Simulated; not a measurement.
# NaTiS2: a sweep of the k mesh

Aim: hold NaTiS2 and all else fixed and vary the k mesh, to see how far energy and properties move.

Method: DFT PBE, with the methods named in each step.

## 1. The system as given

Symmetry: R-3m, No. 166, trigonal system. Conventional cell: a = 3.469 Å, b = 3.469 Å, c = 20.580 Å, α = 90.00°, β = 90.00°, γ = 120.00°. Na (site symmetry -3m) has 6 S at 2.98 Å as nearest neighbours. Ti (site symmetry -3m) has 6 S at 2.35 Å as nearest neighbours. S (site symmetry 3m) has 3 Ti at 2.35 Å and 3 Na at 2.98 Å as nearest neighbours.

As a file:

```
CELL_PARAMETERS angstrom
1.73450 1.00141 6.86000
-1.73450 1.00141 6.86000
0.00000 -2.00283 6.86000
ATOMIC_POSITIONS crystal
Na 0.50000 0.50000 0.50000
Ti 0.00000 0.00000 0.00000
S 0.27400 0.27400 0.27400
S 0.72600 0.72600 0.72600
```

The geometry is a database entry used as it stands. It may stem from high pressure or temperature, or be incomplete, so it serves as a test cell.

Atoms are numbered in the order of the input: Na1, Ti2, S3, S4.

## 2. With k mesh [3, 3, 3]

Contents of input.yaml:

```yaml
crystal:
  lattice:
    - [1.7344995398, 1.0014137762, 6.86]
    - [-1.7344995398, 1.0014137762, 6.86]
    - [0.0, -2.0028275524, 6.86]
  atoms:
    - { symbol: Na, position: [0.5, 0.5, 0.5] }
    - { symbol: Ti, position: [0.0, 0.0, 0.0] }
    - { symbol: S, position: [0.274, 0.274, 0.274] }
    - { symbol: S, position: [0.726, 0.726, 0.726] }
kpoints:
  mp_grid: { grid: [3, 3, 3] }
scf:
  occupations: { method: fermi_dirac, width: 0.08 }
hamiltonian:
  xc: pbe
  pseudopotentials: { kind: all_electron, lapw: { basis_error: 0.001 } }
output:
  forces: true
  stress: true
  eigenvalues: true
```

On the command line:

```sh
dft run input.yaml --threads 1 --pin off --max-ram 4096MiB --backend cpu --events-out ev --progress --plain --runs-dir out
```

The program printed, cut to the lines that bear on the results:

```text
LAPW: plane waves up to 8.426 Å⁻¹, error target 1.0e-3 eV per atom; small_component_spin mean_spin; Na in spheres of 1.293 Å, 9 of its electrons in bands, Dirac shells []; S in spheres of 1.053 Å, 14 of its electrons in bands, Dirac shells []; Ti in spheres of 1.293 Å, 12 of its electrons [...]
Pseudopotentials: kind: all_electron
Pseudopotential: Na, LAPW, valence charge 9, Koelling and Harmon's equation, gaussian nucleus
Pseudopotential: Ti, LAPW, valence charge 12, Koelling and Harmon's equation, gaussian nucleus
Pseudopotential: S, LAPW, valence charge 14, Koelling and Harmon's equation, gaussian nucleus
Functional definition: PBE
[...]
Crystal: 4 atoms, lattice volume = 71.493 Å³
Basis set: ecut = 270.5022402870531 eV, 733 PW (Γ), FFT grids on a1−a3, a2−a3, a3, exchange–correlation at level 2
Bands: 30, of which v1, the nominal top of the filled ones, is band 25 counted from 1 (24 counted from 0)
Symmetry: 12 space group operations
Space group: R-3m (ITA 166), of the structure as read, at distance tolerance 4.2e-5 Å
k-points: 6 of 27
[...]
SCF iter   1: F=—  HF=-49384.495871 eV  |F-HF|=—  |Δ(HF+E_count)|=         —  Δρ=4.14e-2  dr2=2.96e0  ethr=6.04e-3  ⟨swp⟩=2.0  Hψ=1276  notcnv=0
[...]
the basis was enlarged: its passes take 362.4 KiB over the memory plan, 1 of 1 planned eigensolver slots
[...]
SCF iter  12: F=-49383.469626 eV  HF=-49383.469626 eV  |F-HF|=3.05e-8  |Δ(HF+E_count)|=   6.11e-8  Δρ=6.26e-6  dr2=4.64e-8  ethr=2.59e-10  ⟨swp⟩=3.0  Hψ=533  notcnv=0
[...]
SCF converged after 12 iterations
Free energy (F): -49383.469626 eV
[...]
E sigma→0 (E₀):  -49383.430725 eV
Entropy (-TS):   -0.077801 eV (-19.450 meV/atom)
Fermi energy:    9.337372 eV
[...]
--- Forces (eV/Å), atoms counted from 1 ---
  atom   1  Na    -0.00000000    -0.00000000     0.00000000
  atom   2  Ti    -0.00000000     0.00000000     0.00000000
  atom   3  S      0.00000000     0.00000000    -3.27908234
  atom   4  S      0.00000000    -0.00000000     3.27908234
[...]
--- Stress (GPa, compression-positive) ---
       12.656840       0.000000      -0.000000
        0.000000      12.656840      -0.000000
       -0.000000      -0.000000      11.220438
  P = ⅓ Tr σ = 12.1780 GPa (121.780 kbar)
--- Band table (eV; the first three rows and the last of 6) ---
[...]
```

It took 6.5 s on 1 thread of Intel Xeon at 2.70GHz, shared host; peak memory 0.3 GiB.

Result: pressure 12.18 GPa; no gap; largest force 3.279 eV/Å.

## 3. With k mesh [3, 3, 3], PAW files

Changes to input.yaml since step 2:

```diff
@@ -16,3 +16,3 @@
   xc: pbe
-  pseudopotentials: { kind: all_electron, lapw: { basis_error: 0.001 } }
+  pseudopotentials: { kind: paw }
 output:
@@ -21 +21,2 @@
   eigenvalues: true
+  efg: { contact_densities: true }
```

On the command line:

```sh
dft run input.yaml --threads 1 --pin off --max-ram 4096MiB --backend cpu --events-out ev --progress --plain --runs-dir out
```

The program printed:

```text
basis.fft_grid_basis auto: the FFT boxes are laid along the combinations [[1, 0, -1], [0, 1, -1], [0, 0, 1]] of the cell's own vectors, 3.469, 3.469 and 7.146 Å long. The dense box has 24×24×48 points. Along the cell's own vectors, as sized, it would have 48×48×48, 4.00 times as many. Of the 12 symmetry operations that the crystal satisfies within crystal.symmetry.tolerance (time reversal apart; of a slab, those that keep its plane) the dense box along the cell's own vectors carries 12, and the one as laid loses 8 of those. basis.fft_grid_basis: typed keeps the cell's own vectors: state it where this run's energies or levels are differenced outside the engine with another run's, or held beside a run that keeps those vectors.
Engine: dft
Pseudopotentials: kind: paw
Pseudopotential: Na, paw, valence charge 9, recommended cutoff 420 eV (normal)
Pseudopotential: Ti, paw, valence charge 12, recommended cutoff 420 eV (normal)
Pseudopotential: S, paw, valence charge 6, recommended cutoff 420 eV (normal)
[... 1 set-up line as earlier in the session ...]
  parameter kappa = 0.804
  parameter beta = 0.06672455060314922
  exchange = pbe_x(kappa = kappa, mu = beta*pi^2/3)
  correlation = pbe_c(beta = beta)
Crystal: 4 atoms, lattice volume = 71.493 Å³
Basis set: ecut = 420 eV, 1403 PW (Γ), FFT grids on a1−a3, a2−a3, a3, exchange–correlation on 48×48×96 points (8 copies of the dense FFT grid, shifted against one another)
Bands: 21, of which v1, the nominal top of the filled ones, is band 17 counted from 1 (16 counted from 0)
[... 2 set-up lines as earlier in the session ...]
k-points: 6 of 27
Non-local potential: Na, projectors of the file, l = 0: 3, l = 1: 2, l = 2: 1
Non-local potential: Ti, projectors of the file, l = 0: 3, l = 1: 2, l = 2: 3, l = 3: 1
Non-local potential: S, projectors of the file, l = 0: 2, l = 1: 2, l = 2: 2
PAW form: soft (Blöchl's): semilocal exchange-correlation on the pseudo side does not see the compensation charge
PAW one-centre angular grid: Na, 110 points (default); XC on 64 Gauss nodes
PAW one-centre angular grid: Ti, 590 points (default); XC on 64 Gauss nodes
PAW one-centre angular grid: S, 110 points (default); XC on 64 Gauss nodes
Initial density: superposition of atomic densities (neutral atoms: chi_scale 0, normalization atom), corrected by the library's trained network
Initial wavefunctions: pseudopotential atomic-orbital guess
Functional: x = pbe(κ = 0.804, μ = 0.2195149727645171), c = pbe(β = 0.06672455060314922)
SCF iter   1: F=—  HF=-5794.932688 eV  |F-HF|=—  |Δ(HF+E_count)|=         —  Δρ=5.83e-3  dr2=4.27e-2  ethr=1.77e-3  ⟨swp⟩=5.2  Hψ=609  notcnv=0
preconditioner: auto → LDOS  [metal: Δε(μ)=0.025 eV  Ē_g=7.927 eV  σ=0.080 eV  W_gap=0.08  n_scr=16 (ndim 8)  ℏωp=18.1 eV  f_vac=0.026  D(μ)=3.89/eV (n_scr^D=36)  β→1.0]
SCF iter   2: F=—  HF=-5794.924679 eV  |F-HF|=—  |Δ(HF+E_count)|=   8.01e-3  Δρ=2.37e-3  dr2=4.85e-3  ethr=1.29e-4  ⟨swp⟩=1.7  Hψ=178  notcnv=0
SCF iter   3: F=—  HF=-5794.924482 eV  |F-HF|=—  |Δ(HF+E_count)|=   1.97e-4  Δρ=1.11e-3  dr2=1.69e-3  ethr=1.47e-5  ⟨swp⟩=2.5  Hψ=192  notcnv=0
SCF iter   4: F=—  HF=-5794.924239 eV  |F-HF|=—  |Δ(HF+E_count)|=   2.43e-4  Δρ=3.68e-4  dr2=8.42e-5  ethr=5.13e-6  ⟨swp⟩=2.3  Hψ=179  notcnv=0
SCF iter   5: F=—  HF=-5794.924143 eV  |F-HF|=—  |Δ(HF+E_count)|=   9.61e-5  Δρ=9.84e-5  dr2=6.04e-6  ethr=2.55e-7  ⟨swp⟩=2.0  Hψ=224  notcnv=0
SCF iter   6: F=—  HF=-5794.924142 eV  |F-HF|=—  |Δ(HF+E_count)|=   8.81e-7  Δρ=1.87e-5  dr2=2.73e-7  ethr=1.83e-8  ⟨swp⟩=2.0  Hψ=218  notcnv=0
SCF iter   7: F=-5794.924142 eV  HF=-5794.924142 eV  |F-HF|=4.62e-9  |Δ(HF+E_count)|=   1.04e-7  Δρ=6.60e-6  dr2=3.27e-8  ethr=3.03e-10  ⟨swp⟩=4.8  Hψ=491  notcnv=0
SCF 1 converged in 7 iterations: F = -5794.924142 eV  dr2 = 3.27e-8
SCF converged after 7 iterations
Free energy (F): -5794.924142 eV
Harris-Foulkes:  -5794.924142 eV  (|F-HF|=4.62e-9)
Internal energy: -5794.846314 eV  (E = F + TS)
E sigma→0 (E₀):  -5794.885228 eV
Entropy (-TS):   -0.077828 eV (-19.457 meV/atom)
Fermi energy:    8.838790 eV
--- Per-component energies (eV) ---
  E_band       = -382.749749
  E_kinetic    = 618.184407
  E_local      = -2704.682290  (includes V_loc(G=0)·N_el)
  E_nonlocal   = 178.999286
  E_hartree    = 1049.521450
  E_xc         = -335.854285
  E_vxc        = -353.874227  (∫ρ·V_xc dr)
  E_paw        = -2511.482434  (= ΣΔE_a)
  E_vpaw       = -220.426104  (= ΣTr[D̂ρ^β])
  E_aug_tail   = 0.000087  (compensation charges beyond the density's cutoff)
  E_ewald      = -2089.532534
  E_smearing   = -0.077828  (= −TS)
  E_closure    = 0.000000  (closes the sum)
  Σ components = -5794.924142   (vs F -5794.924142, Δ=0.00e0)
--- Forces (eV/Å), atoms counted from 1 ---
  atom   1  Na     0.00000000     0.00000000     0.00000000
  atom   2  Ti     0.00000000     0.00000000    -0.00000000
  atom   3  S      0.00000000    -0.00000000    -3.27782381
  atom   4  S      0.00000000     0.00000000     3.27782381
  max |Σ_I F_I| component: 0.00e0 eV/Å
--- Stress (GPa, compression-positive) ---
       12.643037       0.000000       0.000000
        0.000000      12.643037       0.000000
        0.000000       0.000000      11.203022
  P = ⅓ Tr σ = 12.1630 GPa (121.630 kbar)
--- PAW observables at the nuclei: V_zz in 10²¹ V/m², potentials from the cell's mean, atoms counted from 1 ---
  atom   1  Na V_zz =    -0.813224   η = 0.0000   by run symmetry: allowed
            electrostatic potential = -979.233696 V   contact ρ = 5904.720098 e/Å³
  atom   2  Ti V_zz =    -0.219597   η = 0.0000   by run symmetry: allowed
            electrostatic potential = -2526.227937 V   contact ρ = 56785.506610 e/Å³
  atom   3  S  V_zz =    +1.905783   η = 0.0000   by run symmetry: allowed
            electrostatic potential = -1634.274414 V   contact ρ = 19764.690543 e/Å³
  atom   4  S  V_zz =    +1.905783   η = 0.0000   by run symmetry: allowed
            electrostatic potential = -1634.274414 V   contact ρ = 19764.690543 e/Å³
--- Band table (eV; the first three rows and the last of 6) ---
  k-point 0: bands = ["-48.6241", "-44.1320", "-24.9121", "-24.9121", "-24.8981", "-16.0430", "-16.0430", "-16.0187", "-5.9937", "-4.1762", "2.5743", "4.6030", "4.6030", "6.6259", "7.7425", "7.7425", "8.9189", "8.9189", "9.1837", "11.4395", "12.4778"]
  k-point 1: bands = ["-48.6155", "-44.1293", "-25.0173", "-24.9352", "-24.8776", "-16.0872", "-16.0532", "-16.0100", "-4.8842", "-4.1088", "3.0883", "3.8187", "4.2679", "5.0188", "6.2063", "6.5088", "8.8453", "10.0546", "10.3254", "11.1294", "12.2029"]
  k-point 2: bands = ["-48.6155", "-44.1293", "-25.0173", "-24.9352", "-24.8776", "-16.0872", "-16.0532", "-16.0100", "-4.8701", "-4.1273", "3.0614", "3.6960", "4.5120", "5.0225", "6.2005", "6.4787", "8.8239", "10.0463", "10.0919", "11.8989", "12.0619"]
  k-point 5: bands = ["-48.6155", "-44.1293", "-25.0173", "-24.9352", "-24.8776", "-16.0872", "-16.0532", "-16.0101", "-4.8622", "-4.1366", "2.9687", "3.7981", "4.5837", "5.0253", "6.1945", "6.4590", "8.5986", "10.0523", "10.2942", "11.0919", "12.2478"]
```

Wall time 2.9 s (1 thread of Intel Xeon at 2.70GHz, shared host); peak memory 0.38 GiB.

Read from it: pressure 12.16 GPa; no gap; largest force 3.278 eV/Å; Vzz Na1 -0.81 (η = 0.00), Ti2 -0.22 (η = 0.00), S3 1.91 (η = 0.00) (10²¹ V/m²).

## 4. With k mesh [6, 6, 6]

Changes to input.yaml since step 3:

```diff
@@ -11,3 +11,3 @@
 kpoints:
-  mp_grid: { grid: [3, 3, 3] }
+  mp_grid: { grid: [6, 6, 6] }
 scf:
@@ -16,3 +16,3 @@
   xc: pbe
-  pseudopotentials: { kind: paw }
+  pseudopotentials: { kind: all_electron, lapw: { basis_error: 0.001 } }
 output:
@@ -21,2 +21 @@
   eigenvalues: true
-  efg: { contact_densities: true }
```

On the command line:

```sh
dft run input.yaml --threads 1 --pin off --max-ram 4096MiB --backend cpu --events-out ev --progress --plain --runs-dir out
```

The program printed, cut to the lines that bear on the results:

```text
LAPW: plane waves up to 8.426 Å⁻¹, error target 1.0e-3 eV per atom; small_component_spin mean_spin; Na in spheres of 1.293 Å, 9 of its electrons in bands, Dirac shells []; S in spheres of 1.053 Å, 14 of its electrons in bands, Dirac shells []; Ti in spheres of 1.293 Å, 12 of its electrons [...]
[... 5 set-up lines as earlier in the session ...]
[...]
Crystal: 4 atoms, lattice volume = 71.493 Å³
Basis set: ecut = 270.5022402870531 eV, 733 PW (Γ), FFT grids on a1−a3, a2−a3, a3, exchange–correlation at level 2
[...]
the basis was enlarged: its passes take 431.1 KiB over the memory plan, 1 of 1 planned eigensolver slots
[...]
SCF iter  12: F=-49383.486910 eV  HF=-49383.486910 eV  |F-HF|=5.33e-9  |Δ(HF+E_count)|=   2.92e-8  Δρ=6.18e-6  dr2=4.29e-8  ethr=2.80e-10  ⟨swp⟩=3.0  Hψ=2787  notcnv=0
[...]
SCF converged after 12 iterations
Free energy (F): -49383.486910 eV
[...]
E sigma→0 (E₀):  -49383.457005 eV
Entropy (-TS):   -0.059810 eV (-14.953 meV/atom)
Fermi energy:    9.668064 eV
[...]
--- Forces (eV/Å), atoms counted from 1 ---
  atom   1  Na    -0.00000000     0.00000000     0.00000000
  atom   2  Ti    -0.00000000     0.00000000     0.00000000
  atom   3  S      0.00000000     0.00000000    -3.23550577
  atom   4  S      0.00000000    -0.00000000     3.23550577
[...]
--- Stress (GPa, compression-positive) ---
       12.232464       0.000000       0.000000
        0.000000      12.232464      -0.000000
        0.000000      -0.000000      11.215897
  P = ⅓ Tr σ = 11.8936 GPa (118.936 kbar)
--- Band table (eV; the first three rows and the last of 32) ---
[...]
```

Run time: 21 s. Hardware: 1 thread of Intel Xeon at 2.70GHz, shared host; peak memory 0.42 GiB.

This run gives: pressure 11.89 GPa; no gap; largest force 3.236 eV/Å.

## 5. With k mesh [6, 6, 6], PAW files

Changes to input.yaml since step 4:

```diff
@@ -16,3 +16,3 @@
   xc: pbe
-  pseudopotentials: { kind: all_electron, lapw: { basis_error: 0.001 } }
+  pseudopotentials: { kind: paw }
 output:
@@ -21 +21,6 @@
   eigenvalues: true
+  efg: { contact_densities: true }
+  write_density: true
+  write_potential: true
+  elf: true
+  volumetric_format: npy
```

On the command line:

```sh
dft run input.yaml --threads 1 --pin off --max-ram 4096MiB --backend cpu --events-out ev --progress --plain --runs-dir out
```

The program printed:

```text
basis.fft_grid_basis auto: the FFT boxes are laid along the combinations [[1, -1, 0], [0, 1, 0], [0, -1, 1]] of the cell's own vectors, 3.469, 7.146 and 3.469 Å long. The dense box has 24×48×24 points. Along the cell's own vectors, as sized, it would have 48×48×48, 4.00 times as many. Of the 12 symmetry operations that the crystal satisfies within crystal.symmetry.tolerance (time reversal apart; of a slab, those that keep its plane) the dense box along the cell's own vectors carries 12, and the one as laid loses 8 of those. basis.fft_grid_basis: typed keeps the cell's own vectors: state it where this run's energies or levels are differenced outside the engine with another run's, or held beside a run that keeps those vectors. Those combinations have planes normal to reciprocal vector 3, as the cell's own vectors have. Each planar average written beside output.write_density, output.write_potential has a row for each plane of the box: 24. The volumetric files lie along those combinations, not along the cell's own vectors: a cube or XSF file states them, and fields.json those of NumPy files.
[... 10 set-up lines as earlier in the session ...]
Crystal: 4 atoms, lattice volume = 71.493 Å³
Basis set: ecut = 420 eV, 1403 PW (Γ), FFT grids on a1−a2, a2, −a2+a3, exchange–correlation on 48×96×48 points (8 copies of the dense FFT grid, shifted against one another)
Bands: 21, of which v1, the nominal top of the filled ones, is band 17 counted from 1 (16 counted from 0)
[... 2 set-up lines as earlier in the session ...]
k-points: 32 of 216
[... 10 set-up lines as earlier in the session ...]
SCF iter   1: F=—  HF=-5794.943199 eV  |F-HF|=—  |Δ(HF+E_count)|=         —  Δρ=2.25e-3  dr2=3.88e-3  ethr=1.77e-3  ⟨swp⟩=5.2  Hψ=3291  notcnv=0
preconditioner: auto → LDOS  [metal: Δε(μ)=0.021 eV  Ē_g=7.923 eV  σ=0.080 eV  W_gap=0.06  n_scr=16 (ndim 8)  ℏωp=18.1 eV  f_vac=0.026  D(μ)=2.94/eV (n_scr^D=28)  β→1.0]
SCF iter   2: F=—  HF=-5794.941832 eV  |F-HF|=—  |Δ(HF+E_count)|=   1.37e-3  Δρ=1.20e-3  dr2=1.54e-3  ethr=1.18e-5  ⟨swp⟩=2.1  Hψ=1179  notcnv=0
SCF iter   3: F=—  HF=-5794.941426 eV  |F-HF|=—  |Δ(HF+E_count)|=   4.05e-4  Δρ=3.01e-4  dr2=1.22e-4  ethr=4.67e-6  ⟨swp⟩=2.0  Hψ=942  notcnv=0
SCF iter   4: F=—  HF=-5794.941411 eV  |F-HF|=—  |Δ(HF+E_count)|=   1.50e-5  Δρ=7.73e-5  dr2=7.74e-6  ethr=3.68e-7  ⟨swp⟩=2.0  Hψ=877  notcnv=0
SCF iter   5: F=—  HF=-5794.941335 eV  |F-HF|=—  |Δ(HF+E_count)|=   7.68e-5  Δρ=2.48e-5  dr2=8.73e-7  ethr=2.35e-8  ⟨swp⟩=2.3  Hψ=839  notcnv=0
SCF iter   6: F=-5794.941335 eV  HF=-5794.941335 eV  |F-HF|=4.31e-8  |Δ(HF+E_count)|=   1.23e-8  Δρ=7.08e-6  dr2=5.13e-8  ethr=3.03e-10  ⟨swp⟩=6.5  Hψ=4114  notcnv=0
SCF 1 converged in 6 iterations: F = -5794.941335 eV  dr2 = 5.13e-8
SCF converged after 6 iterations
Free energy (F): -5794.941335 eV
Harris-Foulkes:  -5794.941335 eV  (|F-HF|=4.31e-8)
Internal energy: -5794.881542 eV  (E = F + TS)
E sigma→0 (E₀):  -5794.911438 eV
Entropy (-TS):   -0.059793 eV (-14.948 meV/atom)
Fermi energy:    9.169449 eV
--- Per-component energies (eV) ---
  E_band       = -381.908465
  E_kinetic    = 617.951520
  E_local      = -2705.711277  (includes V_loc(G=0)·N_el)
  E_nonlocal   = 179.320397
  E_hartree    = 1050.460269
  E_xc         = -335.739638
  E_vxc        = -353.728830  (∫ρ·V_xc dr)
  E_paw        = -2511.630365  (= ΣΔE_a)
  E_vpaw       = -220.672109  (= ΣTr[D̂ρ^β])
  E_aug_tail   = 0.000087  (compensation charges beyond the density's cutoff)
  E_ewald      = -2089.532534
  E_smearing   = -0.059793  (= −TS)
  E_closure    = -0.000000  (closes the sum)
  Σ components = -5794.941335   (vs F -5794.941335, Δ=0.00e0)
--- Forces (eV/Å), atoms counted from 1 ---
  atom   1  Na     0.00000000     0.00000000    -0.00000000
  atom   2  Ti     0.00000000     0.00000000     0.00000000
  atom   3  S      0.00000000    -0.00000000    -3.23482501
  atom   4  S      0.00000000     0.00000000     3.23482501
  max |Σ_I F_I| component: 4.44e-16 eV/Å
--- Stress (GPa, compression-positive) ---
       12.216940       0.000000       0.000000
        0.000000      12.216940       0.000000
        0.000000       0.000000      11.201744
  P = ⅓ Tr σ = 11.8785 GPa (118.785 kbar)
--- PAW observables at the nuclei: V_zz in 10²¹ V/m², potentials from the cell's mean, atoms counted from 1 ---
  atom   1  Na V_zz =    -0.789906   η = 0.0000   by run symmetry: allowed
            electrostatic potential = -979.213634 V   contact ρ = 5904.688592 e/Å³
  atom   2  Ti V_zz =    -1.552053   η = 0.0000   by run symmetry: allowed
            electrostatic potential = -2526.368126 V   contact ρ = 56785.253675 e/Å³
  atom   3  S  V_zz =    +0.560243   η = 0.0000   by run symmetry: allowed
            electrostatic potential = -1634.202889 V   contact ρ = 19765.209790 e/Å³
  atom   4  S  V_zz =    +0.560243   η = 0.0000   by run symmetry: allowed
            electrostatic potential = -1634.202889 V   contact ρ = 19765.209790 e/Å³
--- Band table (eV; the first three rows and the last of 32) ---
  k-point 0: bands = ["-48.4830", "-44.1511", "-24.8063", "-24.8063", "-24.7088", "-16.0617", "-16.0617", "-16.0383", "-6.0094", "-4.2002", "2.5721", "4.6175", "4.6175", "6.6101", "7.7175", "7.7175", "9.0108", "9.0108", "9.2474", "11.4625", "12.5154"]
  k-point 1: bands = ["-48.4801", "-44.1502", "-24.8420", "-24.8141", "-24.7019", "-16.0765", "-16.0651", "-16.0354", "-5.6818", "-4.1712", "2.9520", "3.9489", "4.7689", "6.0151", "6.9352", "7.1010", "9.1289", "9.6621", "9.7584", "11.3468", "12.1288"]
  k-point 2: bands = ["-48.4743", "-44.1484", "-24.9126", "-24.8297", "-24.6878", "-16.1059", "-16.0719", "-16.0296", "-4.9029", "-4.1316", "3.0853", "3.8117", "4.2674", "5.0332", "6.1987", "6.4943", "8.9160", "10.1266", "10.4292", "11.1693", "12.2682"]
  k-point 31: bands = ["-48.4830", "-44.1511", "-24.8063", "-24.8063", "-24.7088", "-16.0617", "-16.0617", "-16.0386", "-5.9629", "-4.2964", "3.1346", "4.6234", "4.6234", "5.3571", "7.6910", "7.6910", "9.0142", "9.0142", "10.2310", "11.6330", "12.5694"]
```

It took 5.5 s on 1 thread of Intel Xeon at 2.70GHz, shared host; peak memory 0.43 GiB.

This run gives: pressure 11.88 GPa; no gap; largest force 3.235 eV/Å; Vzz Na1 -0.79 (η = 0.00), Ti2 -1.55 (η = 0.00), S3 0.56 (η = 0.00) (10²¹ V/m²).

(Part 1 of 2 ends here.)
